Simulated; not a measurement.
Crystal: SrFeO3.

```xyz
5
Lattice="3.8288 0.0000 0.0000 0.0000 3.8288 0.0000 0.0000 0.0000 3.8288" Properties=species:S:1:pos:R:3 pbc="T T T"
Sr    0.0000    0.0000    0.0000
Fe    1.9144    1.9144    1.9144
O     1.9144    1.9144    0.0000
O     1.9144    0.0000    1.9144
O     0.0000    1.9144    1.9144
```

The cell is a database's computed one.

Base run:

```yaml
Program: an electronic-structure code
Functional: PBEsol
Potentials_or_basis: built-in PAW
Cutoff: 420 eV
Density_cutoff: 1680 eV
k_mesh: 5 × 5 × 5
Occupations: fermi-dirac, width 0.05 eV
Spin: collinear spin, ferromagnetic start
Starting_moments: "[0.0, 3.0, 0.0, 0.0, 0.0] μB"
Hubbard_terms: Fe d U = 3 eV
```

Its results: band gap on the k mesh none (metal or under the smearing width); pressure -0.1 GPa; net moment 3.99 μB per cell; site moments Sr +0.01; Fe +3.26; O +0.11 μB.

Q: The run is repeated on the same cell with these changes: hubbard terms from Fe d U = 3 eV to Fe d U = 5 eV. What comes out?

A: Band gap on the k mesh none (metal or under the smearing width); pressure 2.6 GPa; net moment 4.03 μB per cell; site moments Sr +0.01; Fe +3.48; O +0.05 μB.

Caveats: the magnetic or orbital state may not be the lowest; a cell with one magnetic atom can't hold antiferromagnetic order, which such compounds often take; the PAW data sets come from PBE, with cores solved anew for the run's functional, which leaves a small shift of forces and pressure.

Not every run made on this cell is shown here.

Cost: of two timed runs behind this (PBEsol+U single point; inputs of 5 atoms), the shorter needed 3.7 s of wall time and the longer 20 s, on 2 threads of Intel Xeon Platinum 8259CL (Skylake/Cascade Lake). Launch command: `dft run input.yaml --threads 2 --pin off --max-ram 5632MiB --backend cpu --events-out ev --progress --plain --runs-dir out`. The hosts were shared, and the program was a development build.
